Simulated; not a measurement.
Input and command of a calculation (plane waves; scalar-relativistic PAW potentials unless the input names others):

```yaml
crystal:
  lattice:
    - [1.9881641705, -5.7393355952, 6.4980656045]
    - [3.976328341, 4.5914684761, 6.4980656045]
    - [-5.9644925115, 1.147867119, 6.4980656045]
  atoms:
    - { symbol: Ga, position: [0.999439892, 0.9989425216, 0.9941945578] }
    - { symbol: Ga, position: [0.5668250284, 0.1430920036, 0.2811612622] }
    - { symbol: Ga, position: [0.1558701272, 0.2864152798, 0.5547544012] }
    - { symbol: Ga, position: [0.7151642533, 0.4247747446, 0.8515244686] }
    - { symbol: Ga, position: [0.2851752635, 0.569607868, 0.1345420177] }
    - { symbol: Ga, position: [0.8539281037, 0.7133946884, 0.4235628317] }
    - { symbol: Ga, position: [0.4283326887, 0.852948846, 0.711065546] }
    - { symbol: Ga, position: [0.5044602953, 0.5007660027, 0.5012406599] }
    - { symbol: Ga, position: [0.0724072424, 0.6498591087, 0.7886318082] }
    - { symbol: Ga, position: [0.6466322023, 0.7888955077, 0.0728369434] }
    - { symbol: Ga, position: [0.2178480796, 0.9285216312, 0.3581627409] }
    - { symbol: Ga, position: [0.7920370035, 0.075463167, 0.6443033431] }
    - { symbol: Ga, position: [0.3634111241, 0.213248579, 0.9343303785] }
    - { symbol: Ga, position: [0.9302652055, 0.3597994342, 0.2146424248] }
    - { symbol: P, position: [0.627183731, 0.6247553868, 0.6236996173] }
    - { symbol: P, position: [0.1986410454, 0.76851431, 0.9099191533] }
    - { symbol: P, position: [0.7696330321, 0.9121574994, 0.1933250782] }
    - { symbol: P, position: [0.3412906139, 0.0456612073, 0.4829741916] }
    - { symbol: P, position: [0.9173427613, 0.1982103975, 0.7629220141] }
    - { symbol: P, position: [0.4850490244, 0.3391533953, 0.052495703] }
    - { symbol: P, position: [0.0506104442, 0.4848096228, 0.33438322] }
    - { symbol: As, position: [0.1255548673, 0.1244797985, 0.1243460625] }
    - { symbol: As, position: [0.6998250562, 0.2674174166, 0.4095256659] }
    - { symbol: As, position: [0.2681126972, 0.4125301394, 0.7021069843] }
    - { symbol: As, position: [0.8391397565, 0.5536597904, 0.9801097984] }
    - { symbol: As, position: [0.4146756626, 0.6926752529, 0.2677292682] }
    - { symbol: As, position: [0.9821410093, 0.8390989082, 0.5515813312] }
    - { symbol: As, position: [0.5563463113, 0.9817738155, 0.8367587856] }
    - { symbol: H, position: [0.329191887, 0.3701023487, 0.4496360009] }
  host:
    lattice:
      - [1.9881641705, 1.147867119, 6.4980656045]
      - [-1.9881641705, 1.147867119, 6.4980656045]
      - [0.0, -2.2957342381, 6.4980656045]
    atoms:
      - { symbol: Ga, position: [0.9974648979, 0.9974648979, 0.9974648979] }
      - { symbol: Ga, position: [0.5026352223, 0.5026352223, 0.5026352223] }
      - { symbol: P, position: [0.6250471333, 0.6250471333, 0.6250471333] }
      - { symbol: As, position: [0.1248527365, 0.1248527365, 0.1248527365] }
total_charge: 10
basis:
  ecutwfc: 420
  xc_grid: 2
kpoints:
  mp_grid: { grid: [2, 2, 2], shift: [0.5, 0.5, 0.5] }
hamiltonian:
  xc: pbe
scf:
  occupations: { method: gaussian, width: 0.01 }
  max_iter: 100
output:
  forces: true
  eigenvalues: true
relax:
  adjacent_minimum: "off"
  f_tol: 0.025
  max_steps: 45
```

```bash
dft run input.yaml --threads 4 --pin off --max-ram 10240MiB --backend cpu --events-out ev --progress --plain --runs-dir out
```

Abridged log:
```
The last accepted step is kept in <dir> (removed where the run ends without a failure and the disk answers)
Pseudopotentials: kind: paw
Pseudopotential: Ga, paw, valence charge 13, recommended cutoff 420 eV (normal)
Pseudopotential: P, paw, valence charge 5, recommended cutoff 420 eV (normal)
Pseudopotential: As, paw, valence charge 15, recommended cutoff 420 eV (normal)
Pseudopotential: H, paw, valence charge 1, recommended cutoff 420 eV (normal)
Functional definition: PBE
Crystal: 29 atoms, lattice volume = 622.841 Å³
Basis set: ecut = 420 eV, 12111 PW (Γ), exchange–correlation on 120×120×120 points (8 copies of the dense FFT grid, shifted against one another)
Bands: 188, of which v1, the nominal top of the filled ones, is band 157 counted from 1 (156 counted from 0)
Symmetry: 1 space group operations
Space group: P1 (ITA 1), of the structure as read, at distance tolerance 8.5e-5 Å
k-points: 4 of 8 (time reversal used)
Initial density: superposition of atomic densities (neutral atoms scaled as one to the charged cell's electrons: chi_scale 0, normalization atom), corrected by the library's trained network
Initial wavefunctions: pseudopotential atomic-orbital guess
Functional: x = pbe(κ = 0.804, μ = 0.21951497), c = pbe(β = 0.06672455)
SCF iter   1: F=—  HF=-92364.665207 eV  |F-HF|=—  |Δ(HF+E_count)|=         —  Δρ=1.10e-1  dr2=9.93e1  ethr=1.77e-3  ⟨swp⟩=8.2  Hψ=3050  notcnv=0  defer=54
SCF iter   2: F=—  HF=-92347.745346 eV  |F-HF|=—  |Δ(HF+E_count)|=    1.69e1  Δρ=8.45e-2  dr2=2.84e1  ethr=1.77e-3  ⟨swp⟩=4.0  Hψ=2047  notcnv=0  defer=103
SCF iter   3: F=—  HF=-92336.308116 eV  |F-HF|=—  |Δ(HF+E_count)|=    1.14e1  Δρ=2.71e-2  dr2=8.20e0  ethr=1.77e-3  ⟨swp⟩=3.0  Hψ=2066  notcnv=0  defer=104
SCF iter   4: F=—  HF=-92334.079039 eV  |F-HF|=—  |Δ(HF+E_count)|=    2.23e0  Δρ=1.20e-2  dr2=2.06e0  ethr=1.77e-3  ⟨swp⟩=2.0  Hψ=1156  notcnv=0  defer=104
SCF iter   5: F=—  HF=-92333.814599 eV  |F-HF|=—  |Δ(HF+E_count)|=   2.64e-1  Δρ=6.24e-3  dr2=5.74e-1  ethr=6.60e-4  ⟨swp⟩=2.0  Hψ=1009  notcnv=0  defer=104
SCF iter   6: F=—  HF=-92333.773670 eV  |F-HF|=—  |Δ(HF+E_count)|=   4.09e-2  Δρ=4.32e-3  dr2=3.26e-1  ethr=1.83e-4  ⟨swp⟩=2.0  Hψ=1140  notcnv=0  defer=104
SCF iter   7: F=—  HF=-92333.751340 eV  |F-HF|=—  |Δ(HF+E_count)|=   2.23e-2  Δρ=2.77e-3  dr2=1.78e-1  ethr=1.04e-4  ⟨swp⟩=2.0  Hψ=1076  notcnv=0  defer=104
SCF iter   8: F=—  HF=-92333.739153 eV  |F-HF|=—  |Δ(HF+E_count)|=   1.22e-2  Δρ=1.72e-3  dr2=8.63e-2  ethr=5.70e-5  ⟨swp⟩=2.8  Hψ=1075  notcnv=0  defer=104
   ...
   ...
  atom  13  Ga     0.01682768     0.00221221     0.00902506
  atom  14  Ga     0.01922678     0.01231087     0.00424908
  atom  15  P     -0.00045353    -0.00565259    -0.00075920
  atom  16  P     -0.00703043    -0.00550641    -0.00629019
  atom  17  P     -0.00766386     0.00399019    -0.00255595
  atom  18  P     -0.00929929    -0.02186829    -0.01293608
  atom  19  P     -0.01032214    -0.01192778    -0.00188574
  atom  20  P     -0.01536051     0.00324717    -0.00639272
  atom  21  P     -0.01420116    -0.00113953    -0.00330840
  atom  22  As    -0.01026205    -0.00219178    -0.01208258
  atom  23  As    -0.01581779    -0.00533443     0.00216261
  atom  24  As     0.00707406    -0.00933951     0.00433064
  atom  25  As    -0.00092693    -0.00015944     0.00847689
  atom  26  As     0.00247332     0.01331624    -0.00338043
  atom  27  As     0.00535250    -0.00134809    -0.00211149
  atom  28  As    -0.00774214     0.00619777    -0.00394851
  atom  29  H     -0.00010983     0.00273851     0.01243413
--- Relaxed structure (13 steps of the walk, 13 accepted, 0 SCFs on fresh bases) ---
  F+E_penalty+E_count = -92335.40129727 eV   max|allowed force component| = 2.187e-2 eV/Å
  atoms:
    - { symbol: Ga, position: [1.00136608, 0.99437944, 0.98596069] }
    - { symbol: Ga, position: [0.56776019, 0.13538455, 0.27520669] }
    - { symbol: Ga, position: [0.11902500, 0.26246870, 0.54013477] }
    - { symbol: Ga, position: [0.70820493, 0.42100529, 0.84311469] }
    - { symbol: Ga, position: [0.27984658, 0.56468431, 0.12800286] }
    - { symbol: Ga, position: [0.85691195, 0.71049771, 0.41397047] }
    - { symbol: Ga, position: [0.42014667, 0.85157469, 0.70159919] }
    - { symbol: Ga, position: [0.53573126, 0.52157946, 0.47890992] }
    - { symbol: Ga, position: [0.07513203, 0.65577367, 0.78054386] }
    - { symbol: Ga, position: [0.66464344, 0.79288279, 0.07150747] }
    - { symbol: Ga, position: [0.22761296, 0.92940183, 0.35030081] }
    - { symbol: Ga, position: [0.78616961, 0.07416638, 0.65728986] }
    - { symbol: Ga, position: [0.37161737, 0.21540715, 0.94242594] }
    - { symbol: Ga, position: [0.93368607, 0.37012838, 0.21044043] }
    - { symbol: P, position: [0.63628135, 0.63657843, 0.62488298] }
    - { symbol: P, position: [0.19798656, 0.77208742, 0.90545167] }
    - { symbol: P, position: [0.77733227, 0.91881366, 0.19260552] }
    - { symbol: P, position: [0.34366407, 0.05136331, 0.47480300] }
    - { symbol: P, position: [0.91158430, 0.20033139, 0.76704206] }
    - { symbol: P, position: [0.49110476, 0.34587522, 0.05648452] }
    - { symbol: P, position: [0.05598298, 0.48975432, 0.33017911] }
    - { symbol: As, position: [0.12102810, 0.12832341, 0.11709180] }
    - { symbol: As, position: [0.69711473, 0.25923812, 0.40734712] }
    - { symbol: As, position: [0.30324662, 0.42687469, 0.69854754] }
    - { symbol: As, position: [0.83859914, 0.55221327, 0.96700165] }
    - { symbol: As, position: [0.41547882, 0.69565244, 0.24631051] }
    - { symbol: As, position: [0.98019687, 0.84678792, 0.54053995] }
    - { symbol: As, position: [0.54399996, 0.97557096, 0.83750910] }
    - { symbol: H, position: [0.27507960, 0.32192961, 0.60126193] }
```

Problem. What is wrong with this input?

Solution. The fault is a charge that the system can't hold (total_charge: 1 → 10, the first being the value of the sound run). Setting it back cures it. The run converged all the same, with a total energy on another zero, largest force 0.027 eV/Å, no gap on the mesh, so convergence alone doesn't show that an input is right. A reference run from the same start on usual settings converged, and the end of its own relaxation has largest force 0.008 eV/Å, gap on the mesh 1.24 eV.

The run took 2.4 min on 4 threads of Intel(R) Xeon(R) 6975P-C (Granite Rapids) (shared host), peak memory 2.4 GiB.